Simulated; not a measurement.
**Two runs on YS**

The cell is COD entry 1539528, as deposited and not checked against the literature; nothing was relaxed. The listed cell was then made from it by scaling, straining or moving an atom.

First run: DFT, PBE, PAW with the program's default frozen-core files, scalar-relativistic.

Command: `dft run input.yaml --threads 1 --pin off --max-ram 2048MiB --backend cpu --events-out ev --progress --plain --runs-dir out` The run took about 3.9 s on 1 thread of a shared machine.

```yaml
crystal:
  lattice:
    - [0.0, 2.74365, 2.74365]
    - [2.74365, 0.0, 2.74365]
    - [2.74365, 2.74365, 0.0]
  atoms:
    - { symbol: "Y", position: [0.5, 0.5, 0.5] }
    - { symbol: S, position: [-0.0145791191, 0.0145791191, 0.0145791191] }
kpoints:
  mp_grid: { grid: [8, 8, 8] }
scf:
  occupations: { method: fermi_dirac, width: 0.01 }
hamiltonian:
  xc: pbe
  pseudopotentials: { kind: paw }
output:
  forces: true
  stress: true
  eigenvalues: true
  efg: { contact_densities: true }
  write_density: true
  write_potential: true
  elf: true
  volumetric_format: npy
```

Result: converged; pressure 2.65 GPa; largest force 0.615 eV/Å; 7 SCF iterations.

Spin polarisation is left out, and whether a magnetic state lies lower isn't shown here.

The input is then changed:

```diff
@@ -10,5 +10,6 @@
   mp_grid: { grid: [8, 8, 8] }
 scf:
-  occupations: { method: fermi_dirac, width: 0.01 }
+  occupations: { method: gaussian, width: 0.005 }
+  eigensolver: { kind: davidson }
 hamiltonian:
   xc: pbe
@@ -19,7 +20,3 @@
   eigenvalues: true
   efg: { contact_densities: true }
-  write_density: true
-  write_potential: true
-  elf: true
-  volumetric_format: npy
```

(1) Predict the outcome of the changed run.

## Answers

(1) It converged; energy at zero smearing +0.1 meV/atom from the first run; pressure 2.65 GPa; largest force 0.613 eV/Å; 6 SCF iterations.
